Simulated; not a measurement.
**LiO: the effect of exact exchange**

The system is LiO.

```xyz
2
Lattice="2.5381 0.0000 0.0000 0.0000 2.5381 0.0000 0.0000 0.0000 2.5381" Properties=species:S:1:pos:R:3 pbc="T T T"
Li    1.2420    1.3932    1.1893
O     0.0270    2.4140    0.0797
```

The cell comes from a database or a generator and needn't be the stable form of this composition.

The cell isn't the ideal one: atom 1 moved 0.30 Å.

Alike in all runs:

```yaml
Program: an electronic-structure code
Task: single point
Functional: HSE06 form with a typed share of exact exchange
Potentials_or_basis: built-in PAW
Cutoff: "420 eV (not typed: the program's choice for these potentials)"
k_mesh: 5 × 5 × 5
Occupations: fermi-dirac, width 0.05 eV
Spin: no spin polarisation
```

Q: One run gave: pressure -7.9 GPa; largest force 0.43 eV/Å. Which exact exchange did it use?
A. 0.25
B. 0.2
C. 0.05
D. 0.3
E. 0.15

A: D.

| exact exchange | pressure (GPa) | largest force (eV/Å) |
| --- | --- | --- |
| 0.05 | -3.6 | 0.47 |
| 0.1 | -4.5 | 0.47 |
| 0.15 | -5.3 | 0.46 |
| 0.2 | -6.2 | 0.45 |
| 0.25 | -7.1 | 0.45 |
| 0.3 | -7.9 | 0.43 |

Caveats: all runs use coarse meshes; an odd number of electrons without spin polarisation forces a metal; a magnetic or distorted state may lie lower; the PAW data sets come from PBE, with cores solved anew for the run's functional, which leaves a small shift of forces and pressure; the thresholds are loose for stress.

Timing: 6 timed runs behind this (inputs of 2 atoms) needed 8.4 to 13 s of wall time each (median 10 s), on 2 threads of Arm Neoverse V1. Launch command: `dft run input.yaml --threads 2 --pin off --max-ram 5632MiB --backend cpu --events-out ev --progress --plain --runs-dir out`. The hosts were shared, so the times are rough. The program was a development build.
